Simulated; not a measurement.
Cs2O (started from an entry of an open crystallographic database), relaxed with r2SCAN in a PAW code. Space group R-3m (No. 166), trigonal; conventional cell a = 4.188 Å, c = 20.270 Å, 34.21 Å³ an atom. Cs is surrounded by 3 O at 2.85 Å; O is surrounded by 6 Cs at 2.85 Å.

The axes x, y and z are those of this cell:
```yaml
crystal:
  lattice:
    - [2.09383, 1.20887, 6.75678]
    - [-2.09383, 1.20887, 6.75678]
    - [0.00000, -2.41774, 6.75678]
  atoms:
    - { symbol: Cs, position: [0.25884, 0.25884, 0.25884] }
    - { symbol: Cs, position: [0.74116, 0.74116, 0.74116] }
    - { symbol: O, position: [0.00000, 0.00000, 0.00000] }
```

Unstrained: PBE gives an indirect gap of 0.980 eV, from L to Γ; the least direct gap is 1.524 eV at Γ. r2SCAN gives an indirect gap of 1.316 eV, from L to Γ; the least direct gap is 1.877 eV at Γ. With HSE06 the valence top lies at L and the conduction bottom at Γ, 1.927 eV higher; the smallest vertical gap, at Γ, is 2.536 eV. Meshes: PBE 8×8×8, r2SCAN 8×8×8, HSE06 6×6×6. Strains are changes of length per length, and xy shears are angles. After each strain the atoms were relaxed again with r2SCAN in this cell and within any symmetry left, so distortions that break it or need a larger cell weren't tested; points keep the names that they have in the unstrained zone. No spin polarisation and no zero-point or thermal motion.

Q: Estimate what xy shear, engineering strain (angle) +4.59 % does to the gap.

A: PBE: the gap goes from 0.980 to 0.979 eV (-0.001 eV). r2SCAN: the gap goes from 1.316 to 1.315 eV (-0.001 eV). HSE06: the gap goes from 1.927 to 1.929 eV (+0.002 eV). The r2SCAN energy rises by 1.7 meV an atom.

Q: Estimate what uniaxial -4.56 % along x, other directions held does to the gap.

A: PBE: the gap goes from 0.980 to 1.160 eV (+0.180 eV). r2SCAN: the gap goes from 1.316 to 1.524 eV (+0.208 eV). HSE06: the gap goes from 1.927 to 2.126 eV (+0.199 eV). The r2SCAN energy rises by 6.0 meV an atom.

Q: Estimate what biaxial +5.68 % in x and y, z held does to the gap.

A: PBE: the gap goes from 0.980 to 0.647 eV (-0.333 eV). r2SCAN: the gap goes from 1.316 to 0.933 eV (-0.383 eV). HSE06: the gap goes from 1.927 to 1.567 eV (-0.360 eV). The r2SCAN energy rises by 18.5 meV an atom.

Q: Estimate what uniaxial -0.92 % along z, other directions held does to the gap.

A: PBE: the gap goes from 0.980 to 1.018 eV (+0.038 eV). r2SCAN: the gap goes from 1.316 to 1.362 eV (+0.046 eV). HSE06: the gap goes from 1.927 to 1.974 eV (+0.047 eV). The r2SCAN energy rises by 0.1 meV an atom.

Spin-orbit coupling is left out.

Wall time of the runs with 3 atoms in the input: PBE single point (5 runs), 2.5 to 11 s each; r2SCAN single point (5 runs), 6.2 to 22 s each; HSE06 single point (5 runs), 2.6 to 6 min each. They ran on 4 threads of Arm Neoverse V1. Launch command: `dft run input.yaml --threads 4 --pin off --max-ram 4608MiB --backend cpu --events-out ev --progress --plain --runs-dir out`. This isn't a like-for-like benchmark. The hosts were shared, so the times are rough. The program was a development build.
